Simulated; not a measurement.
V on a Si site in SiC, calculated

Level of theory: PBEsol, collinear spin, scalar-relativistic; plane waves to 420 eV (PAW set soft_2), k-mesh 2×2×2 shifted by half a step.

The relaxed host crystal (Kohn–Sham gap 1.24 eV over the whole zone):

```
Si C
1.0
     0.00000    2.17840    2.17840
     2.17840    0.00000    2.17840
     2.17840    2.17840    0.00000
Si C
1 1
Direct
  0.25000 0.25000 0.25000
  0.00000 0.00000 0.00000
```

Supercell of 32 atoms, rows of the matrix [[1,1,-3],[-3,1,1],[1,1,1]] times the cell vectors; V on a Si site at (0.250, 0.250, 0.250) in fractions of the cell above. Atoms are relaxed at the host's cell; charged cells sit in a uniform background.

Distances from the V atom (Å), by shell of the perfect crystal:

```csv
shell,perfect crystal,charge +1,charge 0
4 C,1.89,1.91,1.95
```

```
charge  moment of the cell (μB)  moment on V (μB)  gap of the cell on the mesh (eV)                                carriers
    +1                     0.00              0.00                              1.83                       none in the bands
     0                     1.00              0.69                              0.00  in a band of the host or near its edge
```

On this mesh the host's own supercell has a gap of 2.58 eV.

At charge 0 a carrier lies in a band of the host or at its edge (levels aligned by the semicore states), so it isn't shown to be bound to the defect (semilocal functionals spread carriers too far and can miss a bound one), and no level is taken from that state.

No formation energy is given for the neutral state, since the neutral cell holds a carrier in a band.

No transition between neighbouring charges can be given. Lowest charge for a Fermi level at the valence band top: +1, at mid gap: +1 (among the charges +1, 0). With the Fermi level at the valence band top the state +1 costs 1.41 eV, and 2.03 eV with the Fermi level at mid gap, which lies 0.62 eV above the valence band top; atoms are taken from and to the elements' standard states.

Relaxed cell at charge +1:

```
SiC V_Si charge 1
1.0
    -4.3568   -4.3568    4.3568
     4.3568   -4.3568   -4.3568
     4.3568    4.3568    4.3568
V Si C
1 15 16
Direct
  0.2500 0.7500 0.2500
  0.0011 0.7500 0.5036
  0.5036 0.5011 0.2500
  0.2500 0.5011 0.5036
  0.9964 0.4964 0.7475
  0.7500 0.7500 0.7500
  0.5036 0.7500 0.0011
  0.0011 0.0036 0.2500
  0.7500 0.2500 0.2500
  0.4989 0.2525 0.4989
  0.2500 0.2500 0.7500
  0.9964 0.2475 0.9964
  0.7475 0.4964 0.9964
  0.7525 0.9989 0.4989
  0.4989 0.9989 0.7525
  0.2500 0.0036 0.0011
  0.2500 0.4966 0.2500
  0.9996 0.4996 0.5002
  0.5004 0.2505 0.2500
  0.2500 0.2505 0.5004
  0.9998 0.2495 0.7495
  0.7495 0.4998 0.7495
  0.5002 0.4996 0.9996
  0.9966 0.7500 0.2500
  0.7505 0.0004 0.2500
  0.5034 0.0034 0.5034
  0.2500 0.0004 0.7505
  0.9996 0.0002 0.9996
  0.7495 0.2495 0.9998
  0.7505 0.7500 0.5004
  0.5004 0.7500 0.7505
  0.2500 0.7500 0.9966
```

Caveats: at charge +1: net starting moment lost; semilocal functionals make gaps too small, which shifts levels too; small supercell, so energies and levels can be off by tenths of an eV; the atoms kept the symmetry of the start, so a distorted state could lie lower; the program doubts the potential alignment, as is usual in cells this small.

The positive centre fits V⁵⁺ with an empty d shell, and the neutral one V⁴⁺ with a single d electron. In a tetrahedral site that electron enters the e orbitals, which point between the ligands and are weakly π-antibonding. This probably explains why the V–C distance grows from 1.91 to 1.95 Å when it is added.

The moment of 0.69 μB on V suggests that the electron keeps much d character rather than being a purely host-like carrier. Vanadium is well known as a deep centre in SiC, so the neutral result probably reflects the underestimated host gap, which brings the conduction band down towards the d level. The narrowing of the mesh gap from 2.58 to 1.83 eV at charge +1 suggests empty V d states below the sampled conduction states, but doesn't place them within the true gap.

The preference for +1 therefore doesn't establish shallow-donor behaviour. Nor are the formation energies solubility estimates, since competing vanadium carbides and silicides would limit the vanadium chemical potential.

Run times: 6 of the runs behind this needed 1.6 to 27 s of wall time each (median 4 s), on 8 threads of Arm Neoverse N1. For example: PBEsol cell relaxation (2 atoms), 1.7 s; PBEsol single point (32 atoms), 2.8 s; PBEsol phonon run, 5.2 s; PBEsol relaxation (2 runs, 32 atoms), 24 to 27 s each. Launch command: `dft run input.yaml --threads 8 --pin off --max-ram 16384MiB --backend cpu --events-out ev --progress --plain --runs-dir out`. Each time covers all that its run computed. The machines were shared, and the program was a development build.
